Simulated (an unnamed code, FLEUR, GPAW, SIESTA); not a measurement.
One calculation of MgSe, 4 ways

```
Se Mg
1.0
     0.00000    2.72550    2.72550
     2.72550    0.00000    2.72550
     2.72550    2.72550    0.00000
Se Mg
1 1
Direct
  0.50000 0.50000 0.50000
  0.00000 0.00000 0.00000
```

Alike in all runs: task band structure; functional PBEsol; k mesh 8 × 8 × 8; occupations fermi-dirac, width 0.05 eV; no spin polarisation; no spin-orbit coupling. Pressure is positive in compression and, in plane waves, holds the error of the finite cutoff. Gaps are the smaller of the mesh's and the band path's.

```csv
program and potentials,plane-wave cutoff (eV),notes,band gap (eV),pressure (GPa)
"FLEUR, all-electron, FLAPW",-,-,1.77,-
"unnamed code, all-electron LAPW, scalar-relativistic",-,-,1.77,-0.05
"SIESTA, files PseudoDojo sr-pbesol-0.4.1-standard, DZP (energy shift 0.003 Ry; two zetas on semicore shells)",-,atomic basis; 13 valence electrons an atom on average,1.87,1.93
"GPAW, PAW data sets generated for this functional",800,8 valence electrons an atom on average,1.78,0.00
```

The band gap spans 1.77 (FLEUR, all-electron, FLAPW) to 1.87 eV (SIESTA, files PseudoDojo sr-pbesol-0.4.1-standard, DZP (energy shift 0.003 Ry; two zetas on semicore shells)), with all-electron results at 1.77. The pressure spans -0.05 (unnamed code, all-electron LAPW, scalar-relativistic) to 1.93 GPa (SIESTA, files PseudoDojo sr-pbesol-0.4.1-standard, DZP (energy shift 0.003 Ry; two zetas on semicore shells)), with all-electron results at -0.05. Spin-orbit coupling, left out here, moves the band edges of heavy atoms. Rows in atomic bases carry the error of their basis and grid, which can be large.

Differences between rows come from potentials, basis sets and numerical settings, since the functional is the same but for its coding. Runs on potential files found faulty are left out.

Wall times with 2 atoms in the input: PBEsol band structure in the unnamed code, 2.1 s, on one thread. The times give a sense of scale. The hosts were shared, so the times are rough. The unnamed code was a development build.
